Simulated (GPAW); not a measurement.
Input of a GPAW 26.7.0 run:

Contents of run.py:

```python
from ase.dft.bandgap import bandgap
from ase.io import read, write
from ase.units import GPa
from gpaw import GPAW, PW

atoms = read('POSCAR')

calc = GPAW(mode=PW(600),
            xc='PBE',
            kpts={'size': (2, 5, 5), 'gamma': True},
            occupations={'name': 'fermi-dirac', 'width': 0.05},
            nbands=37,
            convergence={'density': 1e-05, 'energy': 1e-05},
            maxiter=80,
            txt='gpaw.txt')
atoms.calc = calc
energy = atoms.get_potential_energy()
forces = atoms.get_forces()
stress = atoms.get_stress()
calc.write('gs.gpw')
write('result.traj', atoms)
print(f'Energy: {energy:.6f} eV')
print('Forces (eV/A):')
print(forces.round(4))
print('Stress (GPa):', (stress / GPa).round(3))
print('Fermi level:', round(calc.get_fermi_level(), 4), 'eV')
print(f'Gap: {bandgap(calc)[0]:.4f} eV, direct: {bandgap(calc, direct=True)[0]:.4f} eV')
```

The input POSCAR:

```
GeSe
1.0
   10.7900000000      0.0000000000      0.0000000000
    0.0000000000      3.8200000000      0.0000000000
    0.0000000000      0.0000000000      4.3800000000
Se Ge
4 4
Direct
    0.1480000000      0.2500000000      0.5030000000
    0.6480000000      0.2500000000      0.9970000000
    0.3520000000      0.7500000000      0.0030000000
    0.8520000000      0.7500000000      0.4970000000
    0.8790000000      0.2500000000      0.1060000000
    0.3790000000      0.2500000000      0.3940000000
    0.6210000000      0.7500000000      0.6060000000
    0.1210000000      0.7500000000      0.8940000000
```

Potentials or basis: GPAW PAW data sets (gpaw-data 1.2.1), pw.

Command:

```bash
$ OMP_NUM_THREADS=1 python run.py
```

Problem. Estimate the band gap on the k mesh.

Solution. 0.72 eV, direct.

Problem. What does it give for the pressure?

Solution. 3.2 GPa.

Forces on the atoms (eV/Å):
```
Se  -0.232  0.000 -0.015
Se  -0.232  0.000  0.015
Se   0.232  0.000 -0.015
Se   0.232  0.000  0.015
Ge   0.196  0.000 -0.023
Ge   0.196  0.000  0.023
Ge  -0.196  0.000 -0.023
Ge  -0.196  0.000  0.023
```

Caveat: an odd mesh through Γ misses points on the zone boundary, where band edges often lie.

Cost: the PBE single point behind this (8 atoms in its input) took 1.9 min on one thread of Arm Neoverse V1. The host was shared, so the time is rough.
